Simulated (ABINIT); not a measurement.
Runs of ABINIT 10.8.3 (patched build) on TePd. It takes space group P6_3/mmc (No. 194, hexagonal). Conventional cell: a = 4.152 Å, b = 4.152 Å, c = 5.672 Å, α = 90.00°, β = 90.00°, γ = 120.00°. Te (site symmetry -6m2) is surrounded by 6 Pd at 2.79 Å. Pd (site symmetry -3m) is surrounded by 6 Te at 2.79 Å and 2 Pd at 2.84 Å. 

| task | level | potentials or basis | k mesh | cutoff (eV) | fine-grid cutoff | mesh quality | gap on the mesh (eV) | pressure (GPa) |
| --- | --- | --- | --- | --- | --- | --- | --- | --- |
| single point | LDA | JTH PAW LDA v2.0 | 9 × 9 × 6 | 626 | 1224.51 eV | not flagged | none | -2.6 |
| band structure | RPBE | JTH PAW PBE v2.0 | 7 × 7 × 5 | 626 | 1224.51 eV | not flagged | none | (b) |
| single point | PBEsol | JTH PAW PBE v2.0 | 3 × 3 × 2 | 626 | 1224.51 eV | coarse | none | 0.6 |
| single point | r2SCAN | JTH PAW PBE v2.0 | 4 × 4 × 3 | 762 | 1360.57 eV | coarse | none | (a) |
| band structure | HCTH407 | JTH PAW PBE v2.0 | 7 × 7 × 5 | 626 | 1224.51 eV | not flagged | none | 6.6 |
| single point | LDA | JTH PAW LDA v2.0 | 4 × 4 × 3 | 626 | 1224.51 eV | coarse | none | -2.4 |
| single point | r2SCAN | JTH PAW PBE v2.0 | 3 × 3 × 2 | 762 | 1360.57 eV | coarse | none | 4.3 |

Alike in all rows: no spin polarisation; cell as given; smearing fermi-dirac 0.05 eV.

Estimate the missing entries.

(a) 4.5; (b) 8.1.

Caveats: some runs use coarse meshes; the PAW data sets were made with another functional, which shifts forces and pressure a little (some runs); spin-orbit coupling is left out, which moves the levels of the heavy elements (some runs).

A k mesh can miss the band edges, and the runs leave out spin-orbit coupling on Pd, Te.

A gap of «none» marks a metal or a gap under the smearing width.

Runs at the PBE level aren't shown here.

Wall times with 4 atoms in the input: PBEsol single point, 41 s; LDA single point (2 runs), 40 s to 3.7 min each; r2SCAN single point (2 runs), 2 to 3.7 min each; RPBE band structure, 4.5 min; HCTH407 band structure, 4.8 min. They ran on one thread of Intel Xeon 6975P-C (Granite Rapids). Launch command: `abinit run.abi > log 2>&1`. The times give a sense of scale, and aren't a controlled comparison. The hosts were shared, so the times are rough.
